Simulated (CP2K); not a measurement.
# HfTe2 (P-3m1) in CP2K: settings compared, part 3 of 3

CP2K 2026.2. Earlier steps stand in the parts before.

## Step 6: Band structure, r2SCAN

File hfte2_bands.inp:

```
&GLOBAL
  PROJECT hfte2_bands
  RUN_TYPE ENERGY_FORCE
  PRINT_LEVEL LOW
&END GLOBAL
&FORCE_EVAL
  METHOD QS
  STRESS_TENSOR ANALYTICAL
  &DFT
    BASIS_SET_FILE_NAME BASIS_MOLOPT_UZH
    POTENTIAL_FILE_NAME POTENTIAL_UZH
    &MGRID
      CUTOFF 675
      REL_CUTOFF 60
      NGRIDS 5
    &END MGRID
    &QS
      METHOD GPW
      EPS_DEFAULT 1.0E-9
    &END QS
    &KPOINTS
      SCHEME MONKHORST-PACK 8 8 4
      GAMMA_CENTERED T
      SYMMETRY T
      SYMMETRY_BACKEND SPGLIB
    &END KPOINTS
    &SCF
      SCF_GUESS ATOMIC
      EPS_SCF 1.0E-6
      MAX_SCF 100
      ADDED_MOS 15
      CHOLESKY OFF
      EPS_EIGVAL 1.0E-7
      &DIAGONALIZATION ON
        ALGORITHM STANDARD
      &END DIAGONALIZATION
      &MIXING ON
        METHOD BROYDEN_MIXING
        ALPHA 0.4
        BETA 1.5
        NBUFFER 8
      &END MIXING
      &SMEAR ON
        METHOD FERMI_DIRAC
        ELECTRONIC_TEMPERATURE 1160.45
      &END SMEAR
    &END SCF
    &XC
      &XC_FUNCTIONAL
        &MGGA_X_R2SCAN
        &END MGGA_X_R2SCAN
        &MGGA_C_R2SCAN
        &END MGGA_C_R2SCAN
      &END XC_FUNCTIONAL
    &END XC
    &PRINT
      &KPOINTS ON
      &END KPOINTS
      &MULLIKEN ON
      &END MULLIKEN
      &MO ON
        ENERGIES T
        OCCUPATION_NUMBERS T
        &EACH
          QS_SCF 0
        &END EACH
        ADD_LAST NUMERIC
      &END MO
      &BAND_STRUCTURE
        FILE_NAME bands.bs
        ADDED_MOS 6
        &KPOINT_SET
          UNITS B_VECTOR
          NPOINTS 10
          SPECIAL_POINT GAMMA 0.00000000 0.00000000 0.00000000
          SPECIAL_POINT M 0.50000000 0.00000000 0.00000000
          SPECIAL_POINT K 0.33333333 0.33333333 0.00000000
          SPECIAL_POINT GAMMA 0.00000000 0.00000000 0.00000000
          SPECIAL_POINT A 0.00000000 0.00000000 0.50000000
          SPECIAL_POINT L 0.50000000 0.00000000 0.50000000
          SPECIAL_POINT H 0.33333333 0.33333333 0.50000000
          SPECIAL_POINT A 0.00000000 0.00000000 0.50000000
        &END KPOINT_SET
        &KPOINT_SET
          UNITS B_VECTOR
          NPOINTS 10
          SPECIAL_POINT L 0.50000000 0.00000000 0.50000000
          SPECIAL_POINT M 0.50000000 0.00000000 0.00000000
        &END KPOINT_SET
        &KPOINT_SET
          UNITS B_VECTOR
          NPOINTS 10
          SPECIAL_POINT K 0.33333333 0.33333333 0.00000000
          SPECIAL_POINT H 0.33333333 0.33333333 0.50000000
        &END KPOINT_SET
      &END BAND_STRUCTURE
    &END PRINT
  &END DFT
  &SUBSYS
    &CELL
      A 3.9924001523 0.0000000000 0.0000000000
      B -1.9962000762 3.4575199540 0.0000000000
      C 0.0000000000 0.0000000000 7.0323627100
      PERIODIC XYZ
    &END CELL
    &COORD
      SCALED
      Hf  0.0000000000 0.0000000000 0.0000000000
      Te  0.6666666667 0.3333333333 0.7526993500
      Te  0.3333333333 0.6666666667 0.2473006500
    &END COORD
    &KIND Hf
      BASIS_SET TZVP-MOLOPT-SCAN-GTH-q12
      POTENTIAL GTH-SCAN-q12
    &END KIND
    &KIND Te
      BASIS_SET TZVP-MOLOPT-SCAN-GTH-q6
      POTENTIAL GTH-SCAN-q6
    &END KIND
    &PRINT
      &ATOMIC_COORDINATES ON
      &END ATOMIC_COORDINATES
      &CELL ON
      &END CELL
    &END PRINT
  &END SUBSYS
  &PRINT
    &FORCES ON
    &END FORCES
    &STRESS_TENSOR ON
    &END STRESS_TENSOR
  &END PRINT
&END FORCE_EVAL
```

Potentials or basis: POTENTIAL_UZH Hf GTH-SCAN-q12, Te GTH-SCAN-q6; TZVP-MOLOPT-SCAN-GTH basis.

Started as:

```bash
$ OMP_NUM_THREADS=2 cp2k.psmp -i hfte2_bands.inp -o hfte2_bands.out
```

Results (log left out):

| Property | Result |
| --- | --- |
| Free energy | -1795.5947 eV |
| Pressure | -0.7 GPa |
| Largest force | 0.126 eV/Å |
| Band gap on the k mesh | none (metal or under the smearing width) |
| Mulliken charges | Hf +0.40; Te -0.20 e |

Forces on the atoms (eV/Å):
```
Hf   0.000  0.000  0.000
Te   0.000  0.000  0.126
Te   0.000  0.000 -0.126
```

Stress tensor (GPa, compression positive):
```
-0.65  0.00  0.00
 0.00 -0.65  0.00
 0.00  0.00 -0.85
```

Levels at the corners of the path, in eV from the Fermi level:
```tsv
point	band 9	band 10	band 11	band 12	band 13	band 14	band 15	band 16
Γ	-2.46	-0.41	0.13	0.13	0.94	0.94	1.03	3.98
M	-2.81	-2.52	-2.47	-1.47	0.20	2.41	2.47	3.61
K	-3.82	-2.56	-2.56	-2.49	1.56	2.42	2.42	3.51
Γ	-2.46	-0.41	0.13	0.13	0.94	0.94	1.03	3.98
A	-2.43	-2.37	0.00	0.00	0.93	0.93	1.48	4.30
L	-2.80	-2.60	-1.52	-1.24	0.03	2.40	2.50	4.01
H	-3.98	-2.92	-2.26	-2.26	1.65	2.00	2.00	4.22
A	-2.43	-2.37	0.00	0.00	0.93	0.93	1.48	4.30
L	-2.80	-2.60	-1.52	-1.24	0.03	2.40	2.50	4.01
M	-2.81	-2.52	-2.47	-1.47	0.20	2.41	2.47	3.61
K	-3.82	-2.56	-2.56	-2.49	1.56	2.42	2.42	3.51
H	-3.98	-2.92	-2.26	-2.26	1.65	2.00	2.00	4.22
```

Caveat: Mulliken charges move with the basis; spin-orbit coupling is left out, which moves the levels of the heavy elements; the basis of atomic orbitals isn't converged, which shifts pressures, moduli and gaps.

## Step 7: Band structure, TB-mBJ

Edit hfte2_bands.inp of step 6 so:

```diff
@@ -2,3 +2,3 @@
   PROJECT hfte2_bands
-  RUN_TYPE ENERGY_FORCE
+  RUN_TYPE ENERGY
   PRINT_LEVEL LOW
@@ -7,3 +7,2 @@
   METHOD QS
-  STRESS_TENSOR ANALYTICAL
   &DFT
@@ -14,3 +13,3 @@
       REL_CUTOFF 60
-      NGRIDS 5
+      NGRIDS 4
     &END MGRID
@@ -44,3 +43,3 @@
         METHOD FERMI_DIRAC
-        ELECTRONIC_TEMPERATURE 1160.45
+        ELECTRONIC_TEMPERATURE [K] 300.557
       &END SMEAR
@@ -49,6 +48,6 @@
       &XC_FUNCTIONAL
-        &MGGA_X_R2SCAN
-        &END MGGA_X_R2SCAN
-        &MGGA_C_R2SCAN
-        &END MGGA_C_R2SCAN
+        &MGGA_X_TB09
+        &END MGGA_X_TB09
+        &LDA_C_PW
+        &END LDA_C_PW
       &END XC_FUNCTIONAL
@@ -70,6 +69,6 @@
         FILE_NAME bands.bs
-        ADDED_MOS 6
+        ADDED_MOS 2
         &KPOINT_SET
           UNITS B_VECTOR
-          NPOINTS 10
+          NPOINTS 6
           SPECIAL_POINT GAMMA 0.00000000 0.00000000 0.00000000
@@ -85,3 +84,3 @@
           UNITS B_VECTOR
-          NPOINTS 10
+          NPOINTS 6
           SPECIAL_POINT L 0.50000000 0.00000000 0.50000000
@@ -91,3 +90,3 @@
           UNITS B_VECTOR
-          NPOINTS 10
+          NPOINTS 6
           SPECIAL_POINT K 0.33333333 0.33333333 0.00000000
@@ -106,14 +105,13 @@
     &COORD
-      SCALED
       Hf  0.0000000000 0.0000000000 0.0000000000
-      Te  0.6666666667 0.3333333333 0.7526993500
-      Te  0.3333333333 0.6666666667 0.2473006500
+      Te  1.9962000763 1.1525066512 5.2932548408
+      Te  -0.0000000002 2.3050133028 1.7391078692
     &END COORD
     &KIND Hf
-      BASIS_SET TZVP-MOLOPT-SCAN-GTH-q12
-      POTENTIAL GTH-SCAN-q12
+      BASIS_SET TZVP-MOLOPT-PBE-GTH-q12
+      POTENTIAL GTH-PBE-q12
     &END KIND
     &KIND Te
-      BASIS_SET TZVP-MOLOPT-SCAN-GTH-q6
-      POTENTIAL GTH-SCAN-q6
+      BASIS_SET TZVP-MOLOPT-PBE-GTH-q6
+      POTENTIAL GTH-PBE-q6
     &END KIND
@@ -124,2 +122,4 @@
       &END CELL
+      &SYMMETRY ON
+      &END SYMMETRY
     &END PRINT
@@ -129,4 +129,2 @@
     &END FORCES
-    &STRESS_TENSOR ON
-    &END STRESS_TENSOR
   &END PRINT
```

Potentials or basis: POTENTIAL_UZH Hf GTH-PBE-q12, Te GTH-PBE-q6; TZVP-MOLOPT-PBE-GTH basis.

Started as:

```bash
$ OMP_NUM_THREADS=2 cp2k.psmp -i hfte2_bands.inp -o hfte2_bands.out
```

hfte2_bands.out:

```text

 CP2K| version string:                                       CP2K version 2026.2
 CP2K| Input file name                                           hfte2_bands.inp

 GLOBAL| Force Environment number                                              1
 GLOBAL| Basis set file name                                    BASIS_MOLOPT_UZH
 GLOBAL| Potential file name                                       POTENTIAL_UZH
 GLOBAL| MM Potential file name                                     MM_POTENTIAL
 GLOBAL| Coordinate file name                                      __STD_INPUT__
 GLOBAL| Method name                                                        CP2K
 GLOBAL| Project name                                                hfte2_bands
 GLOBAL| Run type                                                         ENERGY
 GLOBAL| FFT library                                                       FFTW3
 GLOBAL| Diagonalization library                                       ScaLAPACK
 GLOBAL| Cholesky decomposition library                                ScaLAPACK
 GLOBAL| DGEMM library                                                      BLAS
 GLOBAL| Direct generalized diagonalization requested                          F
 GLOBAL| Matrix multiplication library                                 ScaLAPACK
 GLOBAL| Global print level                                                  LOW
 GLOBAL| Total number of message passing processes                             1
 GLOBAL| Number of threads for this process                                    2
 GLOBAL| CPU model name                                                  UNKNOWN

 CELL| Volume [angstrom^3]:                                            97.073351
 CELL| Vector a [angstrom]:       3.992     0.000     0.000   |a| =     3.992400
 CELL| Vector b [angstrom]:      -1.996     3.458     0.000   |b| =     3.992400
 CELL| Vector c [angstrom]:       0.000     0.000     7.032   |c| =     7.032363
 CELL| Angle (b,c), alpha [degree]:                                    90.000000
 CELL| Angle (a,c), beta  [degree]:                                    90.000000
 CELL| Angle (a,b), gamma [degree]:                                   120.000000
 CELL| Numerically orthorhombic:                                              NO
 CELL| Periodicity                                                           XYZ

 CELL_REF| Volume [angstrom^3]:                                        97.073351
 CELL_REF| Vector a [angstrom     3.992     0.000     0.000   |a| =     3.992400
 CELL_REF| Vector b [angstrom    -1.996     3.458     0.000   |b| =     3.992400
 CELL_REF| Vector c [angstrom     0.000     0.000     7.032   |c| =     7.032363
 CELL_REF| Angle (b,c), alpha [degree]:                                90.000000
 CELL_REF| Angle (a,c), beta  [degree]:                                90.000000
 CELL_REF| Angle (a,b), gamma [degree]:                               120.000000
 CELL_REF| Numerically orthorhombic:                                          NO
 CELL_REF| Periodicity                                                       XYZ
[... 10 lines left out ...]

  Total number of            - Atomic kinds:                                   2
                             - Atoms:                                          3
                             - Shell sets:                                     3
                             - Shells:                                        25
                             - Primitive Cartesian functions:                 13
                             - Cartesian basis functions:                     77
                             - Spherical basis functions:                     69

  Maximum angular momentum of- Orbital basis functions:                        3
                             - Local part of the GTH pseudopotential:          2
                             - Non-local part of the GTH pseudopotential:      4

 MODULE QUICKSTEP: ATOMIC COORDINATES IN ANGSTROM

[... 88 lines left out ...]
 Number of occupied orbitals:                                                 12
 Number of molecular orbitals:                                                27

 Number of orbital functions:                                                 69
 Number of independent orbital functions:                                     69

 SCF WAVEFUNCTION OPTIMIZATION

  Step     Update method       Convergence         Total energy    Change
  ------------------------------------------------------------------------------
     1 NoMix/Diag. 0.40E+00     1.84255269       -57.4884796410 -5.75E+01
     2 Broy./Diag. 0.40E+00     0.05740538       -57.7034722535 -2.15E-01
     3 Broy./Diag. 0.40E+00     0.03360057       -57.4361843018  2.67E-01
     4 Broy./Diag. 0.40E+00     0.03556342       -57.3036248525  1.33E-01
     5 Broy./Diag. 0.40E+00     0.02378741       -57.2346097104  6.90E-02
     6 Broy./Diag. 0.40E+00     0.02769518       -57.2654465040 -3.08E-02
     7 Broy./Diag. 0.40E+00     0.01691610       -57.2512665604  1.42E-02
     8 Broy./Diag. 0.40E+00     0.02576770       -57.2573284863 -6.06E-03
     9 Broy./Diag. 0.40E+00     0.00214327       -57.2538029209  3.53E-03
    10 Broy./Diag. 0.40E+00     0.00335674       -57.2586192208 -4.82E-03
    11 Broy./Diag. 0.40E+00     0.01964217       -57.2585437994  7.54E-05
[... 49 lines left out ...]
    61 Broy./Diag. 0.40E+00     0.00004721       -57.2667412290  6.25E-05
    62 Broy./Diag. 0.40E+00     0.00003013       -57.2667854153 -4.42E-05
    63 Broy./Diag. 0.40E+00     0.00001826       -57.2667624689  2.29E-05
    64 Broy./Diag. 0.40E+00     0.00001125       -57.2667799938 -1.75E-05
    65 Broy./Diag. 0.40E+00     0.00000694       -57.2667726625  7.33E-06
    66 Broy./Diag. 0.40E+00     0.00000525       -57.2667819958 -9.33E-06
    67 Broy./Diag. 0.40E+00     0.00000249       -57.2667795796  2.42E-06
    68 Broy./Diag. 0.40E+00     0.00000183       -57.2667823673 -2.79E-06
    69 Broy./Diag. 0.40E+00     0.00000108       -57.2667807098  1.66E-06
    70 Broy./Diag. 0.40E+00     0.00000060       -57.2667812604 -5.51E-07

  *** SCF run converged in    70 steps ***

  Electronic density on regular grids:        -24.0000000016       -0.0000000016
  Core density on regular grids:               23.9999999564       -0.0000000436
  Total charge density on r-space grids:       -0.0000000452
  Total charge density g-space grids:          -0.0000000452

  Overlap energy of the core charge distribution:               0.00000000087481
  Self energy of the core charge distribution:               -107.72663885403172
  Core Hamiltonian energy:                                     22.30887441298394
  Hartree energy:                                              29.39356601286328
  Exchange-correlation energy:                                 -1.24249355466748
  Electronic entropic energy:                                  -0.00008927825755
  Fermi energy:                                                 0.17064922552658

  Total energy:                                               -57.26678126042449
  Total energy (extrapolated to T->0):                        -57.26673662129572

 MO| EIGENVALUES AND OCCUPATION NUMBERS FOR K POINT 1
 MO|
 MO|  Index      Eigenvalue [a.u.]        Eigenvalue [eV]             Occupation
 MO|      1              -2.120346             -57.697543               2.000000
 MO|      2              -1.003650             -27.310710               2.000000
 MO|      3              -1.003045             -27.294230               2.000000
 MO|      4              -1.000829             -27.233953               2.000000
 MO|      5              -0.215671              -5.868696               2.000000
 MO|      6              -0.212979              -5.795456               2.000000
[... 461 lines left out ...]
 MO|     26               0.626489              17.047626               0.000000
 MO|     27               0.672368              18.296061               0.000000
 MO| Sum:                                                              24.000000
 MO| E(Fermi):            0.170649 a.u.          4.643602 eV
 MO| Band gap:            0.068064 a.u.          1.852104 eV

 [... the levels of further k-points ...]

 !-----------------------------------------------------------------------------!
                     Mulliken Population Analysis

 #  Atom  Element  Kind  Atomic population                           Net charge
       1     Hf       1         11.619430                              0.380570
       2     Te       2          6.190297                             -0.190297
       3     Te       2          6.190273                             -0.190273
 # Total charge                             24.000000                  0.000000

 !-----------------------------------------------------------------------------!

 KPOINTS| Band Structure Calculation
 KPOINTS| Number of k-point sets                                               3
 KPOINTS| Number of added MOs/bands                                            2
 KPOINTS| Number of k-points in set    1                                      43
 KPOINTS| In units of b-vector [2pi/Bohr]
 KPOINTS| Special point     1       GAMMA     0.000000     0.000000     0.000000
 KPOINTS| Special point     2           M     0.500000     0.000000     0.000000
 KPOINTS| Special point     3           K     0.333333     0.333333     0.000000
 KPOINTS| Special point     4       GAMMA     0.000000     0.000000     0.000000
 KPOINTS| Special point     5           A     0.000000     0.000000     0.500000
 KPOINTS| Special point     6           L     0.500000     0.000000     0.500000
 KPOINTS| Special point     7           H     0.333333     0.333333     0.500000
 KPOINTS| Special point     8           A     0.000000     0.000000     0.500000
 KPOINTS| Number of k-points in set    2                                       7
 KPOINTS| In units of b-vector [2pi/Bohr]
 KPOINTS| Special point     1           L     0.500000     0.000000     0.500000
 KPOINTS| Special point     2           M     0.500000     0.000000     0.000000
 KPOINTS| Number of k-points in set    3                                       7
 KPOINTS| In units of b-vector [2pi/Bohr]
 KPOINTS| Special point     1           K     0.333333     0.333333     0.000000
 KPOINTS| Special point     2           H     0.333333     0.333333     0.500000

 ENERGY| Total FORCE_EVAL ( QS ) energy [hartree]            -57.266781260424494
```

Results:

- Band gap on the k mesh: none (metal or under the smearing width)
- Mulliken charges: Hf +0.38; Te -0.19 e

Levels at the corners of the path, in eV from the Fermi level:
```
point  band 9  band 10  band 11  band 12  band 13  band 14  band 15  band 16
    Γ   -2.36    -0.37     0.18     0.18     0.81     0.81     0.86     3.89
    M   -2.73    -2.44    -2.38    -1.38     0.09     2.27     2.37     3.42
    K   -3.71    -2.47    -2.47    -2.41     1.43     2.27     2.27     3.34
    Γ   -2.36    -0.37     0.18     0.18     0.81     0.81     0.86     3.89
    A   -2.33    -2.32     0.06     0.06     0.80     0.80     1.35     4.23
    L   -2.72    -2.49    -1.45    -1.16    -0.11     2.26     2.39     3.84
    H   -3.87    -2.83    -2.17    -2.17     1.51     1.82     1.82     4.08
    A   -2.33    -2.32     0.06     0.06     0.80     0.80     1.35     4.23
    L   -2.72    -2.49    -1.45    -1.16    -0.11     2.26     2.39     3.84
    M   -2.73    -2.44    -2.38    -1.38     0.09     2.27     2.37     3.42
    K   -3.71    -2.47    -2.47    -2.41     1.43     2.27     2.27     3.34
    H   -3.87    -2.83    -2.17    -2.17     1.51     1.82     1.82     4.08
```

Caveat: Mulliken charges move with the basis; this is a model potential without an energy functional, so only levels have meaning; the potentials were made for another functional, which shifts forces and pressure; spin-orbit coupling is left out, which moves the levels of the heavy elements; the basis of atomic orbitals isn't converged, which shifts pressures, moduli and gaps.

## Step 8: Overview

```csv
level,potentials or basis,smearing,EPS_DEFAULT,NGRIDS,points a segment of the path (NPOINTS),bands added on the path,CUTOFF of the grids,gap on the mesh (eV),pressure (GPa),largest force (eV/Å)
PBE,"POTENTIAL_UZH Hf GTH-PBE-q12, Te GTH-PBE-q6; TZVP-MOLOPT-PBE-GTH basis",fermi-dirac 0.0259 eV,1.0E-9,4,6,2,450 Ry,none,0.8,0.24
PBE,"POTENTIAL_UZH Hf GTH-PBE-q12, Te GTH-PBE-q6; TZVP-MOLOPT-PBE-GTH basis",fermi-dirac 0.01 eV,1.0E-9,5,6,6,450 Ry,none,0.8,0.24
LDA,"GTH_POTENTIALS Hf GTH-PADE-q12, Te GTH-PADE-q6; TZVP-MOLOPT-PBE-GTH basis",fermi-dirac 0.0259 eV,1.0E-10,5,8,4,450 Ry,none,-6.5,0.14
PBEsol,"POTENTIAL_UZH Hf GTH-PBE-q12, Te GTH-PBE-q6; TZVP-MOLOPT-PBE-GTH basis",fermi-dirac 0.0259 eV,1.0E-10,5,8,4,450 Ry,none,-1.0,0.18
r2SCAN,"POTENTIAL_UZH Hf GTH-SCAN-q12, Te GTH-SCAN-q6; TZVP-MOLOPT-SCAN-GTH basis",fermi-dirac 0.1 eV,1.0E-9,5,10,6,675 Ry,none,-0.7,0.13
TB-mBJ,"POTENTIAL_UZH Hf GTH-PBE-q12, Te GTH-PBE-q6; TZVP-MOLOPT-PBE-GTH basis",fermi-dirac 0.0259 eV,1.0E-9,4,6,2,675 Ry,none,-,-
```

Alike in all rows: task band structure; no spin polarisation; cell as given; k mesh 8 × 8 × 4.

Caveats: spin-orbit coupling is left out, which moves the levels of the heavy elements; the basis of atomic orbitals isn't converged, which shifts pressures, moduli and gaps; this functional lacks dispersion, which binds the layers, so the pressure and a relaxed spacing across them are unreliable (some runs); the potentials were made for another functional, which shifts forces and pressure (some runs); this is a model potential without an energy functional, so only levels have meaning (some runs).

Total energies depend on the potentials used, so only differences within one code and one set of settings carry meaning.
